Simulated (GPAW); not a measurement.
YCu:

```
Y Cu
1.0
     3.45812    0.00000    0.00000
     0.00000    3.45812    0.00000
     0.00000    0.00000    3.45812
Y Cu
1 1
Direct
  0.00000 0.00000 0.00000
  0.50000 0.50000 0.50000
```

The cell comes from a database or a generator and needn't be the stable form of this composition.

| Quantity | Value |
| --- | --- |
| Program | GPAW 26.7.0 |
| Task | relaxation of cell and atoms |
| Functional | PBEsol |
| Dispersion | D3(BJ) |
| Potentials or basis | PAW data sets generated in the run's folder for this functional |
| Cutoff | 600 eV |
| Basis | pw |
| k mesh | 8 × 8 × 8 |
| Occupations | fermi-dirac, width 0.05 eV |
| Spin | no spin polarisation |

At the start: pressure -5.7 GPa; volume 20.68 Å³/atom.

Problem. Where does the relaxation end?

Solution. Over 4 steps the energy falls by 29.1 meV/atom and the volume is 19.13 Å³/atom (-7.5 %); space group Pm-3m (No. 221, to 0.05 Å).

Step by step:
```csv
step,energy change (eV),largest force (eV/Å),pressure (GPa),volume (Å³)
1,0.0000,0.0000,-5.68,41.35
2,-0.0207,0.0000,-4.68,40.71
3,-0.0579,0.0000,0.46,38.04
4,-0.0582,0.0000,-0.03,38.26
```

Final structure:
```
Y Cu
1.0
     3.36973    0.00000    0.00000
     0.00000    3.36973    0.00000
     0.00000    0.00000    3.36973
Y Cu
1 1
Direct
  0.00000 0.00000 0.00000
  0.50000 0.50000 0.50000
```

Caveat: with these Cu and Au data sets, volumes or pressures lay over 1.5 % or 2 GPa off other programs in two to four cells of ten; the real-space grid changes only in steps as the cell moves; pairwise dispersion overbinds metals, which lowers pressure and volume.

The PBEsol+D3(BJ) cell relaxation behind this (2 atoms in its input) took 65 s on one thread of Arm Neoverse V2. The host was shared, so the time is rough.
